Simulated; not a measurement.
A relaxation computed with an electronic-structure code, from input to last step.

```yaml
crystal:
  lattice:
    - [-1.8935, 1.8935, 6.248]
    - [1.8935, -1.8935, 6.248]
    - [1.8935, 1.8935, -6.248]
  atoms:
    - { symbol: Sr, position: [0.356, 0.356, 0.0] }
    - { symbol: Sr, position: [0.644, 0.644, 0.0] }
    - { symbol: Mn, position: [0.0, 0.0, 0.0], spin: 2.9 }
    - { symbol: O, position: [0.5, 0.0, 0.5] }
    - { symbol: O, position: [0.0, 0.5, 0.5] }
    - { symbol: O, position: [0.157, 0.157, 0.0] }
    - { symbol: O, position: [0.843, 0.843, 0.0] }
basis:
  ecutwfc: 420
kpoints:
  mp_grid: { grid: [14, 14, 14] }
hamiltonian:
  xc: pbe
  hubbard: { sites: [{ species: Mn, l: d, u_eff: 3.9 }] }
scf:
  occupations: { method: gaussian, width: 0.1 }
output:
  forces: true
  stress: true
  eigenvalues: true
  populations: true
  write_density: true
  write_potential: true
  elf: true
  volumetric_format: npy
magnetization:
  spin_polarized: true
relax:
  adjacent_minimum: "off"
  f_tol: 0.005
  max_steps: 80
  cell: { stress_tol: 0.05 }
```

```bash
dft run input.yaml --threads 2 --pin off --max-ram 5120MiB --backend cpu --events-out ev --progress --plain --runs-dir out
```

These are results of DFT PBE+U, scalar-relativistic, plane waves, PAW, not measurements.

Of 9 frames 8 are shown, positions in Å and forces in eV/Å; the SCF threshold varies from step to step. Steps run on the plane waves of an earlier cell, with a Pulay correction in the pressure. The basis is chosen afresh for the last frame, the zero of the energies, and at times for earlier ones too; energy and pressure step there, also at an unchanged geometry.

```xyz
7
Lattice="-1.8935 1.8935 6.2480 1.8935 -1.8935 6.2480 1.8935 1.8935 -6.2480" Properties=species:S:1:pos:R:3:forces:R:3 pbc="T T T" step=1 free_energy_over_end_meV_per_atom=7.83 pressure_GPa=4.73
Sr    0.0000    0.0000    4.4486    0.0000    0.0000   -0.1231
Sr    0.0000    0.0000    8.0474    0.0000    0.0000    0.1231
Mn    0.0000    0.0000    0.0000    0.0000    0.0000    0.0000
O     0.0000    1.8935    0.0000    0.0000    0.0000    0.0000
O     1.8935    0.0000    0.0000    0.0000    0.0000    0.0000
O     0.0000    0.0000    1.9619    0.0000    0.0000   -0.0468
O     0.0000    0.0000   10.5341    0.0000    0.0000    0.0468
7
Lattice="-1.9127 1.9127 6.3487 1.9127 -1.9127 6.3487 1.9127 1.9127 -6.3487" Properties=species:S:1:pos:R:3:forces:R:3 pbc="T T T" step=2 free_energy_over_end_meV_per_atom=5.72 pressure_GPa=-0.17
Sr    0.0000    0.0000    4.4910    0.0000    0.0000    0.3870
Sr    0.0000    0.0000    8.2064    0.0000    0.0000   -0.3870
Mn    0.0000    0.0000    0.0000    0.0000    0.0000    0.0000
O     0.0000    1.9127    0.0000    0.0000    0.0000    0.0000
O     1.9127    0.0000    0.0000    0.0000    0.0000    0.0000
O     0.0000    0.0000    1.9637    0.0000    0.0000    0.2489
O     0.0000    0.0000   10.7338    0.0000    0.0000   -0.2489
7
Lattice="-1.9208 1.9208 6.3026 1.9208 -1.9208 6.3026 1.9208 1.9208 -6.3026" Properties=species:S:1:pos:R:3:forces:R:3 pbc="T T T" step=3 free_energy_over_end_meV_per_atom=2.40 pressure_GPa=-0.27
Sr    0.0000    0.0000    4.4933    0.0000    0.0000   -0.0553
Sr    0.0000    0.0000    8.1119    0.0000    0.0000    0.0553
Mn    0.0000    0.0000    0.0000    0.0000    0.0000    0.0000
O     0.0000    1.9208    0.0000    0.0000    0.0000    0.0000
O     1.9208    0.0000    0.0000    0.0000    0.0000    0.0000
O     0.0000    0.0000    1.9727    0.0000    0.0000   -0.0810
O     0.0000    0.0000   10.6325    0.0000    0.0000    0.0810
7
Lattice="-1.9214 1.9214 6.2862 1.9214 -1.9214 6.2862 1.9214 1.9214 -6.2862" Properties=species:S:1:pos:R:3:forces:R:3 pbc="T T T" step=4 free_energy_over_end_meV_per_atom=2.07 pressure_GPa=0.00
Sr    0.0000    0.0000    4.4798    0.0000    0.0000   -0.0329
Sr    0.0000    0.0000    8.0926    0.0000    0.0000    0.0329
Mn    0.0000    0.0000    0.0000    0.0000    0.0000    0.0000
O     0.0000    1.9214    0.0000    0.0000    0.0000    0.0000
O     1.9214    0.0000    0.0000    0.0000    0.0000    0.0000
O     0.0000    0.0000    1.9658    0.0000    0.0000   -0.0280
O     0.0000    0.0000   10.6066    0.0000    0.0000    0.0280
7
Lattice="-1.9246 1.9246 6.2680 1.9246 -1.9246 6.2680 1.9246 1.9246 -6.2680" Properties=species:S:1:pos:R:3:forces:R:3 pbc="T T T" step=5 free_energy_over_end_meV_per_atom=1.98 pressure_GPa=-0.04
Sr    0.0000    0.0000    4.4651    0.0000    0.0000   -0.0030
Sr    0.0000    0.0000    8.0710    0.0000    0.0000    0.0030
Mn    0.0000    0.0000    0.0000    0.0000    0.0000    0.0000
O     0.0000    1.9246    0.0000    0.0000    0.0000    0.0000
O     1.9246    0.0000    0.0000    0.0000    0.0000    0.0000
O     0.0000    0.0000    1.9600    0.0000    0.0000    0.0042
O     0.0000    0.0000   10.5761    0.0000    0.0000   -0.0042
7
Lattice="-1.9242 1.9242 6.2678 1.9242 -1.9242 6.2678 1.9242 1.9242 -6.2678" Properties=species:S:1:pos:R:3:forces:R:3 pbc="T T T" step=6 free_energy_over_end_meV_per_atom=1.96 pressure_GPa=0.00
Sr    0.0000    0.0000    4.4645    0.0000    0.0000   -0.0003
Sr    0.0000    0.0000    8.0710    0.0000    0.0000    0.0003
Mn    0.0000    0.0000    0.0000    0.0000    0.0000    0.0000
O     0.0000    1.9242    0.0000    0.0000    0.0000    0.0000
O     1.9242    0.0000    0.0000    0.0000    0.0000    0.0000
O     0.0000    0.0000    1.9602    0.0000    0.0000    0.0009
O     0.0000    0.0000   10.5753    0.0000    0.0000   -0.0009
7
Lattice="-1.9242 1.9242 6.2678 1.9242 -1.9242 6.2678 1.9242 1.9242 -6.2678" Properties=species:S:1:pos:R:3:forces:R:3 pbc="T T T" step=7 free_energy_over_end_meV_per_atom=0.03 pressure_GPa=0.24
Sr    0.0000    0.0000    4.4645    0.0000    0.0000    0.0000
Sr    0.0000    0.0000    8.0710    0.0000    0.0000    0.0000
Mn    0.0000    0.0000    0.0000    0.0000    0.0000    0.0000
O     0.0000    1.9242    0.0000    0.0000    0.0000    0.0000
O     1.9242    0.0000    0.0000    0.0000    0.0000    0.0000
O     0.0000    0.0000    1.9602    0.0000    0.0000    0.0005
O     0.0000    0.0000   10.5753    0.0000    0.0000   -0.0005
7
Lattice="-1.9260 1.9260 6.2691 1.9260 -1.9260 6.2691 1.9260 1.9260 -6.2691" Properties=species:S:1:pos:R:3:forces:R:3 pbc="T T T" step=9 free_energy_over_end_meV_per_atom=0.00 pressure_GPa=0.01
Sr    0.0000    0.0000    4.4660    0.0000    0.0000    0.0002
Sr    0.0000    0.0000    8.0721    0.0000    0.0000   -0.0002
Mn    0.0000    0.0000    0.0000    0.0000    0.0000    0.0000
O     0.0000    1.9260    0.0000    0.0000    0.0000    0.0000
O     1.9260    0.0000    0.0000    0.0000    0.0000    0.0000
O     0.0000    0.0000    1.9603    0.0000    0.0000   -0.0003
O     0.0000    0.0000   10.5778    0.0000    0.0000    0.0003
```

Time: 24 min on 2 threads of Arm Neoverse N1, on a shared host, peak memory 1.8 GiB.

The state reached may not be the lowest one. The cell holds one magnetic atom, so it can only be ferromagnetic; an antiferromagnetic order may lie lower.